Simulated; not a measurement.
Theory: DFT PBE, scalar-relativistic, plane waves, PAW. All cells share a 420 eV cutoff and Γ-centred k meshes spaced at most about 0.3 Å⁻¹ (about 0.25 or finer for metals, 2π included). Collinear spin in cells that started with moments and kept them past the coarse steps, no spin elsewhere.

Temperature and zero-point effects are left out.

Two forms of MnGa₄ were relaxed alike.

A. (site moments Mn 3.9 μB)

```
Mn Ga
1.0
     5.52288    0.00000    0.00000
    -2.76144    4.78295    0.00000
     0.00000    0.00000    4.91028
Mn Ga
1 4
Direct
  0.00000 0.00000 0.00000
  0.00000 0.00000 0.50000
  0.50000 0.00000 0.50000
  0.00000 0.50000 0.50000
  0.50000 0.50000 0.50000
```

B. (site moments Mn 4.2 μB)

```
Mn Ga
1.0
     6.03400    0.00000    0.00000
     0.00000    6.03400    0.00000
     0.00000    0.00000    2.83878
Mn Ga
1 4
Cartesian
  0.0000 0.0000 0.0000
  4.8153 3.0170 0.0000
  1.2187 3.0170 0.0000
  3.0170 4.8153 0.0000
  3.0170 1.2187 0.0000
```

**Question.** Which is lower in energy, and by how much?

**Answer.** B is lower, by 152 meV/atom. A has space group P6/mmm (No. 191), 25.9 Å³/atom and no gap on its mesh; B has space group P4/mmm (No. 123), 20.7 Å³/atom and no gap. Counting all near atoms (those within 1.25 times the shortest distance at each site; a plus sign parts nearer from farther groups; a slash parts the counts of unlike sites), A has Mn 2, Ga 6/2+6 and B has Mn 2+8, Ga 3+2. The denser one is the lower, and pressure would at first widen the difference. Even the lower one lies +0.42 eV/atom against the reference forms of the elements (uncorrected), so neither is stable at this level. Both come from invented guesses. A third cell relaxed alike, in Im-3m (a Materials Project cell), lies 0.58 eV/atom below the lower of the two.

Another magnetic order may lie lower. Cells relaxed within their symmetry can be saddle points.

Run times: 3 of the runs behind this (PBE cell relaxation; inputs of 5 atoms) needed 32 to 88 s of wall time each, on one thread of AMD EPYC 9R45 (Zen 5). Launch command: `dft run input.yaml --threads 1 --pin off --max-ram 2560MiB --backend cpu --events-out ev --progress --plain --runs-dir out`. The hosts were shared with other jobs. The program was a development build.
